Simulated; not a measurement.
## YIn3: enthalpy against pressure

YIn3, Pm-3m, a = 4.565 Å. The structure is a COD entry; whether it is the stable form wasn't checked. The program: PBEsol, PAW, 420 eV, Γ-centred 10×10×10 mesh on 4 atoms, Gaussian smearing 0.10 eV; no spin polarisation. Cell and atoms are relaxed at each pressure, and no other structure is tried, so the rows at high pressure may lie past a change of phase. y is the enthalpy over the state at zero pressure; there V0 = 23.781 Å³/atom. The pressures are the targets, met within 0.03 GPa.

| P (GPa) | y (eV/atom) |
| --- | --- |
| -3.0 | -0.4566 |
| 0.0 | 0.0000 |
| 3.0 | 0.4352 |
| 8.0 | 1.1247 |
| 15.0 | ? |
| 30.0 | 3.8307 |
| 60.0 | 7.0394 |

Problem. Fit y = c1 P + c2 P² + c3 P³ to the other rows, say what c1 and c2 mean, and predict the missing value.

Solution. Least squares on the rows shown. y = 0.14737 P − 0.00081308 P² + 5.2044×10⁻⁶ P³. Since dH/dP = V, c1 is V0: 0.14737 eV/GPa × 160.2 = 23.609 Å³ against 23.781; c2 = −V0/(2B0) gives B0 = 91 GPa, where a Birch–Murnaghan fit to the volumes of the same runs (not shown) gives 63 GPa: a cubic over this range folds the higher terms into c2. Above P = −c2/(3 c3) = 52 GPa the cubic's slope, the volume, would rise with pressure, so the form fails there. At P = 15.0 the fit asked for gives 2.0452 eV/atom. The run gave 2.0346 eV/atom, so the fit is 0.0106 eV/atom too high, 0.14 % of the span of the series, against an rms of 0.0039 eV/atom on the fitted rows. With a term in P⁴ added, a fit to the same known rows predicts 2.0291 eV/atom, a smaller miss on the other side.

Run times: 7 of the runs behind this (inputs of 4 atoms) took 15 to 38 s of wall time each (median 18 s), on one thread of Arm Neoverse V1 or Intel Xeon 6975P-C (Granite Rapids). For example: PBEsol cell relaxation, 38 s. Launch command: `dft run input.yaml --threads 1 --pin off --max-ram 2560MiB --backend cpu --events-out ev --progress --plain --runs-dir out`. The hosts were shared, so the times are rough. The program was a development build.
